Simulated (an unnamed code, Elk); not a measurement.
Files that Elk wrote for SrTl, in atomic units. Theory: DFT, PBE, all-electron APW+lo, Dirac cores, scalar-relativistic bands in Elk 11.2.3 with local patches.

```
CELL_PARAMETERS angstrom
4.03200 0.00000 0.00000
0.00000 4.03200 0.00000
0.00000 0.00000 4.03200
ATOMIC_POSITIONS crystal
Sr 0.00000 0.00000 0.00000
Tl 0.50000 0.50000 0.50000
```

The cell is COD entry 1540774, as deposited and not checked against the literature; nothing was relaxed. It is an old determination, and later ones may differ.

Settings: a Γ-centred 7×7×7 k mesh, Fermi–Dirac smearing of 0.0816 eV, R·Kmax = 8 on the mean sphere radius, lmax = 10, no spin polarisation; local orbitals for empty d or f shells were added to the species files; the unnamed code's LAPW agrees with Elk's plain run of this crystal in finding no gap (where the two part, Elk's levels and gaps are left out).

LINENGY.OUT

```
Species : 1 (Sr), atom : 1
 APW functions :
  l = 0, energy derivative = 0 :   0.1500000000    
  l = 1, energy derivative = 0 :   0.1500000000    
  l = 2, energy derivative = 0 :   0.1500000000    
  l = 3, energy derivative = 0 :   0.1500000000    
  l = 4, energy derivative = 0 :   0.1500000000    
  l = 5, energy derivative = 0 :   0.1500000000    
  l = 6, energy derivative = 0 :   0.1500000000    
  l = 7, energy derivative = 0 :   0.1500000000    
  l = 8, energy derivative = 0 :   0.1500000000    
  l = 9, energy derivative = 0 :   0.1500000000    
  l = 10, energy derivative = 0 :   0.1500000000    
 local-orbital functions :
  l.o. = 1, l = 0, energy derivative = 0 :   0.1500000000    
  l.o. = 1, l = 0, energy derivative = 1 :   0.1500000000    
  l.o. = 2, l = 1, energy derivative = 0 :   0.1500000000    
  l.o. = 2, l = 1, energy derivative = 1 :   0.1500000000    
  l.o. = 3, l = 0, energy derivative = 0 :   0.1500000000    
  l.o. = 3, l = 0, energy derivative = 0 :   -1.103727650    
  l.o. = 4, l = 1, energy derivative = 0 :   0.1500000000    
  l.o. = 4, l = 1, energy derivative = 0 :  -0.4192187681    
  l.o. = 5, l = 2, energy derivative = 0 :   0.3000000000    
  l.o. = 5, l = 2, energy derivative = 1 :   0.3000000000    
Species : 2 (Tl), atom : 1
 APW functions :
  l = 0, energy derivative = 0 :   0.1500000000    
  l = 1, energy derivative = 0 :   0.1500000000    
  l = 2, energy derivative = 0 :   0.1500000000    
  l = 3, energy derivative = 0 :   0.1500000000    
  l = 4, energy derivative = 0 :   0.1500000000    
  l = 5, energy derivative = 0 :   0.1500000000    
  l = 6, energy derivative = 0 :   0.1500000000    
  l = 7, energy derivative = 0 :   0.1500000000    
  l = 8, energy derivative = 0 :   0.1500000000    
  l = 9, energy derivative = 0 :   0.1500000000    
  l = 10, energy derivative = 0 :   0.1500000000    
 local-orbital functions :
  l.o. = 1, l = 0, energy derivative = 0 :   0.1500000000    
  l.o. = 1, l = 0, energy derivative = 1 :   0.1500000000    
  l.o. = 2, l = 1, energy derivative = 0 :   0.1500000000    
  l.o. = 2, l = 1, energy derivative = 1 :   0.1500000000    
  l.o. = 3, l = 2, energy derivative = 0 :   0.1500000000    
  l.o. = 3, l = 2, energy derivative = 1 :   0.1500000000    
  l.o. = 4, l = 1, energy derivative = 0 :   0.1500000000    
  l.o. = 4, l = 1, energy derivative = 0 :   -2.433439131    
  l.o. = 5, l = 2, energy derivative = 0 :   0.1500000000    
  l.o. = 5, l = 2, energy derivative = 0 :  -0.2031838408
```

EVALCORE.OUT

```
Species :    1 (Sr), atom :    1
 n =  1, l =  0, k =  1 :   -585.0613140    
 n =  2, l =  0, k =  1 :   -78.86404615    
 n =  2, l =  1, k =  1 :   -71.73343969    
 n =  2, l =  1, k =  2 :   -69.21938200    
 n =  3, l =  0, k =  1 :   -11.86242311    
 n =  3, l =  1, k =  1 :   -9.273052335    
 n =  3, l =  1, k =  2 :   -8.887656200    
 n =  3, l =  2, k =  2 :   -4.344190643    
 n =  3, l =  2, k =  3 :   -4.276937973    
Species :    2 (Tl), atom :    1
 n =  1, l =  0, k =  1 :   -3141.428789    
 n =  2, l =  0, k =  1 :   -558.5726814    
 n =  2, l =  1, k =  1 :   -536.0700224    
 n =  2, l =  1, k =  2 :   -460.1423973    
 n =  3, l =  0, k =  1 :   -133.0539416    
 n =  3, l =  1, k =  1 :   -122.9284311    
 n =  3, l =  1, k =  2 :   -106.0472547    
 n =  3, l =  2, k =  2 :   -89.38347067    
 n =  3, l =  2, k =  3 :   -85.77918402    
 n =  4, l =  0, k =  1 :   -29.43187800    
 n =  4, l =  1, k =  1 :   -25.07236340    
 n =  4, l =  1, k =  2 :   -20.96800928    
 n =  4, l =  2, k =  2 :   -13.86556886    
 n =  4, l =  2, k =  3 :   -13.09990139    
 n =  4, l =  3, k =  3 :   -3.931795890    
 n =  4, l =  3, k =  4 :   -3.762654327    
 n =  5, l =  0, k =  1 :   -4.450745314
```

(1) The reference level, the Fermi level, lies at 0.20514 Ha. How far below it, in eV, is the 3d5/2 level of the first atom?

Results:

(1) 121.96 eV.

Wall times with 2 atoms in the input: unnamed code, 41 s on one thread of Intel Xeon Platinum 8175M (Skylake/Cascade Lake). The hosts were shared, and the unnamed code was a development build.
